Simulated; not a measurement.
B (R-3m) from a database structure was put through the program (plane waves). The input holds the cell as the database lists it.

Starting structure:
```
B
1.0
     2.44920    1.41404    4.17472
    -2.44920    1.41404    4.17472
     0.00000   -2.82809    4.17472
B
12
Direct
  0.00997 0.65429 0.00997
  0.00997 0.00997 0.65429
  0.65429 0.00997 0.00997
  0.34571 0.99003 0.99003
  0.99003 0.34571 0.99003
  0.99003 0.99003 0.34571
  0.22057 0.63163 0.22057
  0.22057 0.22057 0.63163
  0.63163 0.22057 0.22057
  0.36837 0.77943 0.77943
  0.77943 0.36837 0.77943
  0.77943 0.77943 0.36837
```

Output, abridged:
```
Pseudopotential: B, paw, valence charge 3, recommended cutoff 420 eV
Crystal: 12 atoms, lattice volume = 86.749 Å³
Basis set: ecut = 420 eV, 1693 PW (Γ)
Bands: 30, of which v1, the nominal top of the filled ones, is band 18 counted from 1 (17 counted from 0)
Symmetry: 12 space group operations
Space group: R-3m (ITA 166)
k-points: 32 of 216
preconditioner: auto → none  [insulator: Δε(μ)=1.580 eV  σ=0.020 eV  ℏωp=23.9 eV]
relax step 1: F+E_penalty+E_count = -1870.97033373 eV  max|allowed force component| = 1.229e-1 eV/Å  Δτ_max = 0.0000 Å  P = +0.818 GPa  Ω = 86.749 Å³
relax step 2: F+E_penalty+E_count = -1870.97189575 eV  max|allowed force component| = 6.716e-2 eV/Å  Δτ_max = 0.0020 Å  P = +0.434 GPa  Ω = 86.823 Å³
relax step 3: F+E_penalty+E_count = -1870.97230158 eV  max|allowed force component| = 3.252e-3 eV/Å  Δτ_max = 0.0023 Å  P = +0.008 GPa  Ω = 86.903 Å³
relax step 4: F+E_penalty+E_count = -1870.97228688 eV  max|allowed force component| = 7.529e-4 eV/Å  Δτ_max = 0.0001 Å  P = -0.003 GPa  Ω = 86.911 Å³
relax step 5: F+E_penalty+E_count = -1870.97271243 eV  max|allowed force component| = 6.835e-4 eV/Å  Δτ_max = 0.0000 Å  P = +0.000 GPa  Ω = 86.911 Å³  (SCF on a basis re-selected at this cell)
SCF converged after 4 iterations
Free energy (F): -1870.972712 eV
Fermi energy:    9.804713 eV
--- Stress (GPa, compression-positive) ---
       -0.000320       0.000000       0.000000
        0.000000      -0.000320       0.000000
        0.000000       0.000000       0.002106
  P = ⅓ Tr σ = 0.0005 GPa (0.005 kbar)
--- Relaxed structure (4 steps of the walk, 4 accepted, 1 SCFs on fresh bases) ---
  F+E_penalty+E_count = -1870.97271243 eV   max|allowed force component| = 6.835e-4 eV/Å
  cell:  # Å, volume = 86.9111 Å³
    - [2.449316, 1.414113, 4.182105]
    - [-2.449316, 1.414113, 4.182105]
    - [0.000000, -2.828227, 4.182105]
  atoms:
    - { symbol: B, position: [0.010280, 0.654068, 0.010280] }
    - { symbol: B, position: [0.010280, 0.010280, 0.654068] }
    - { symbol: B, position: [0.654068, 0.010280, 0.010280] }
    - { symbol: B, position: [0.345932, 0.989720, 0.989720] }
    - { symbol: B, position: [0.989720, 0.345932, 0.989720] }
    - { symbol: B, position: [0.989720, 0.989720, 0.345932] }
    - { symbol: B, position: [0.221032, 0.630617, 0.221032] }
    - { symbol: B, position: [0.221032, 0.221032, 0.630617] }
    - { symbol: B, position: [0.630617, 0.221032, 0.221032] }
    - { symbol: B, position: [0.369383, 0.778968, 0.778968] }
    - { symbol: B, position: [0.778968, 0.369383, 0.778968] }
    - { symbol: B, position: [0.778968, 0.778968, 0.369383] }
```

Question: Reconstruct the input.

Answer:
```yaml
crystal:
  # lattice and atoms as above
kpoints:
  mp_grid: { grid: [6, 6, 6] }
hamiltonian:
  xc: pbe
scf:
  occupations: { method: fermi_dirac, width: 0.02 }
relax:
  f_tol: 0.005
  cell: {}
```
The relax steps with a changing cell volume need the relax block with cell. The lines shown narrow the functional down without fixing it; this is the one that was run. Keys that only write grids to files are left aside. This is the file that was run; thresholds and some counts can't be read off the log exactly.

It took 28 s on 1 × NVIDIA H100 80GB HBM3 with 2 threads of AMD EPYC 7R13 Processor (Zen 3), on a shared host, load about 5.1 per core; peak host memory 1 GiB.

The values are computed, spin-unpolarised, and not measurements.
